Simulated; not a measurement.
Method: DFT PBE, scalar-relativistic, plane waves, PAW. All cells share a 420 eV cutoff and Γ-centred k meshes spaced at most about 0.3 Å⁻¹ (about 0.25 or finer for metals, 2π included). No spin polarisation.

Temperature and zero-point effects are left out.

Compare these two cells of GeBi₃, each relaxed at this level.

A.

```
Ge Bi
1.0
    -2.34568    2.34568    5.31687
     2.34568   -2.34568    5.31687
     2.34568    2.34568   -5.31687
Ge Bi
1 3
Direct
  0.00000 0.00000 0.00000
  0.50000 0.50000 0.00000
  0.25000 0.75000 0.50000
  0.75000 0.25000 0.50000
```

B.

```
Ge Bi
1.0
     0.00000    3.87034    3.87034
     3.87034    0.00000    3.87034
     3.87034    3.87034    0.00000
Ge Bi
1 3
Direct
  0.00000 0.00000 0.00000
  0.25000 0.25000 0.25000
  0.75000 0.75000 0.75000
  0.50000 0.50000 0.50000
```

Question: Which is lower in energy, and by how much?

Answer: B is lower, by 27 meV/atom. A has the TiAl3 (D0_22) type, space group I4/mmm (No. 139), 29.3 Å³/atom and no gap on its mesh; B has the BiF3 (D0_3) type, space group Fm-3m (No. 225), 29.0 Å³/atom and no gap. Counting Bi atoms around Ge (those within 1.25 times the shortest such distance or 1.15 times the sum of covalent radii; a plus sign parts nearer from farther groups; the shortest distance is added where it is long for a bond), A has Ge 12 from 3.3 Å and B has Ge 8+6 from 3.4 Å. Even the lower one lies +0.24 eV/atom against the reference forms of the elements (uncorrected), so neither is stable at this level. Origin: A, invented; B, reached from a Materials Project cell.

The k mesh leaves some 4 meV/atom of noise in the energy of each metallic cell. Spin–orbit coupling, which can matter for Bi, is left out. Cells relaxed within their symmetry can be saddle points.
